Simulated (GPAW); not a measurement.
Crystal: PtS2.

```
Pt S
1.0
     3.54320    0.00000    0.00000
    -1.77160    3.06850    0.00000
     0.00000    0.00000    5.03880
Pt S
1 2
Direct
  0.00000 0.00000 0.00000
  0.66667 0.33333 0.77300
  0.33333 0.66667 0.22700
```

* Program: GPAW 26.7.0
* Task: relaxation of cell and atoms
* Functional: PBEsol
* Dispersion: D3
* Potentials or basis: PAW data sets generated in the run's folder for this functional
* Cutoff: 600 eV
* Basis: pw
* k mesh: 6 × 6 × 4
* Occupations: fermi-dirac, width 0.05 eV
* Spin: no spin polarisation

At the start: pressure 4.3 GPa; volume 18.26 Å³/atom.

How do energy, volume and symmetry change on relaxing?

Over 15 steps the energy falls by 63.9 meV/atom and the volume is 16.16 Å³/atom (-11.5 %); space group P-3m1 (No. 164, to 0.05 Å).

Step by step:
```tsv
step	energy change (eV)	largest force (eV/Å)	pressure (GPa)	volume (Å³)
1	0.0000	0.9982	4.35	54.78
2	-0.0323	0.6957	1.96	55.17
3	-0.0581	0.1942	-1.75	55.69
4	-0.0616	0.1208	-2.12	55.60
5	-0.0766	0.1183	-2.77	54.67
6	-0.0888	0.2199	-2.18	53.40
7	-0.0983	0.1903	-0.55	51.98
8	-0.1055	0.0825	0.96	51.10
9	-0.1181	0.1053	2.92	50.02
10	-0.1396	0.3104	4.98	48.57
11	-0.1662	0.3984	5.19	47.59
12	-0.1842	0.3234	2.22	48.26
13	-0.1906	0.0768	0.67	48.22
14	-0.1916	0.0009	-0.26	48.63
15	-0.1916	0.0012	-0.01	48.48
```

Final structure:
```cif
data_structure
_symmetry_space_group_name_H-M 'P 1'
_symmetry_Int_Tables_number 1
_cell_length_a 3.5793
_cell_length_b 3.5793
_cell_length_c 4.3695
_cell_angle_alpha 90.000
_cell_angle_beta 90.000
_cell_angle_gamma 120.000
_cell_volume 48.48
loop_
_atom_site_label
_atom_site_type_symbol
_atom_site_fract_x
_atom_site_fract_y
_atom_site_fract_z
_atom_site_occupancy
Pt1 Pt 0.00000 0.00000 0.00000 1
S1 S 0.66667 0.33333 0.72980 1
S2 S 0.33333 0.66667 0.27020 1
```

Caveat: the real-space grid changes only in steps as the cell moves; pairwise dispersion overbinds metals, which lowers pressure and volume.

Time and hardware: the PBEsol+D3 cell relaxation behind this (3 atoms in its input) took 4.8 min of wall time on one thread of Arm Neoverse V2. The host was shared with other jobs, which can slow a run.
